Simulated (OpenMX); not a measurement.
TiS under changes of volume

One of the cells (15.167 Å³/atom); the others are scaled copies at fixed shape and fractional positions:

```
Ti S
1.0
     3.28881    0.00000    0.00000
    -1.64440    2.84819    0.00000
     0.00000    0.00000    3.23837
Ti S
1 1
Cartesian
  1.6444 0.9494 0.0000
  0.0000 0.0000 1.6192
```

The cell comes from a database or a generator and needn't be the stable form of this composition.

* Program: OpenMX 3.8.5
* Functional: PBE
* Potentials or basis: OpenMX 2013 PBE set, Ti7.0-s3p2d1, S7.0-s2p2d1f1, fixed grid of 32 × 32 × 36 points
* k mesh: 9 × 9 × 9
* Occupations: fermi-dirac, width 0.05 eV
* Spin: no spin polarisation

```csv
volume (Å³/atom),energy over the lowest point (meV/atom),largest force (eV/Å)
13.978,?,?
14.275,11.25,0.004
14.572,1.65,0.005
15.167,0.00,0.005
15.465,6.75,0.005
15.762,17.85,0.006
```

Question: What does the run at 13.978 Å³/atom give?

Answer: Energy over the lowest point 27.73 meV/atom; largest force 0.004 eV/Å.

Worked out: A Birch-Murnaghan fit of order 3 (a polynomial in V^(-2/3)) to the other rows has its minimum at 14.91 Å³/atom with B0 = V·E''(V) = 144 GPa and B' = 4.5 at fixed shape and positions, which overstates the stiffness. It gives 27.61 meV/atom at 13.978 Å³/atom, against the run's 27.73.

Energies are extrapolated to zero smearing.

Caveats: the transition metal has a single d function, too few for pressures, volumes and moments; the basis of atomic orbitals isn't converged, which shifts pressures, moduli and gaps.

Time and hardware: 6 timed runs behind this (PBE single point; inputs of 2 atoms) took 79 to 90 s of wall time each (median 87 s), on one thread of Arm Neoverse V1. Launch command: `openmx TiS.dat -nt 1 > TiS.std`. The hosts were shared with other jobs, which can slow a run.
